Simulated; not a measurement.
# LiO under changes of volume

One of the cells (7.608 Å³/atom); the others are scaled copies at fixed shape and fractional positions:

```
CELL_PARAMETERS angstrom
2.67161 0.00000 0.00000
0.00000 2.67161 0.00000
0.00000 0.00000 2.13188
ATOMIC_POSITIONS crystal
O 0.50000 0.50000 0.50000
Li 0.00000 0.00000 0.00000
```

The cell comes from a database or a generator and needn't be the stable form of this composition.

```yaml
Program: an electronic-structure code
Functional: PBEsol
Potentials_or_basis: built-in PAW
Cutoff: "420 eV (not typed: the program's choice for these potentials)"
k_mesh: 10 × 10 × 12
Occupations: fermi-dirac, width 0.05 eV
Spin: no spin polarisation
```

| volume (Å³/atom) | energy over the lowest point (meV/atom) | pressure (GPa) |
| --- | --- | --- |
| 7.152 | 0.00 | 0.2 |
| 7.304 | 0.98 | -2.0 |
| 7.456 | 3.83 | -3.9 |
| 7.608 | ? | ? |
| 7.760 | 14.61 | -7.2 |
| 7.912 | 22.15 | -8.5 |
| 8.065 | 30.93 | -9.8 |

Task: What does the run at 7.608 Å³/atom give?

Result: Energy over the lowest point 8.48 meV/atom; pressure -5.6 GPa.

Worked out: A Birch-Murnaghan fit of order 3 (a polynomial in V^(-2/3)) to the other rows has its minimum at 7.16 Å³/atom with B0 = V·E''(V) = 107 GPa and B' = 4.5 at fixed shape and positions, which overstates the stiffness. It gives 8.46 meV/atom at 7.608 Å³/atom, against the run's 8.48, and -dE/dV = -5.7 GPa, against -5.6.

Energies are extrapolated to zero smearing.

Caveats: an odd number of electrons without spin polarisation forces a metal; a magnetic or distorted state may lie lower; the PAW data sets come from PBE, with cores solved anew for the run's functional, which leaves a small shift of forces and pressure.

Run times: 7 timed runs behind this (PBEsol single point; inputs of 2 atoms) took 1.1 to 1.5 s of wall time each (median 1.2 s), on one thread of Intel Xeon at 2.3 GHz. Launch command: `dft run input.yaml --threads 1 --pin off --max-ram 3584MiB --backend cpu --events-out ev --progress --plain --runs-dir out`. The hosts were shared with other jobs. The program was a development build.
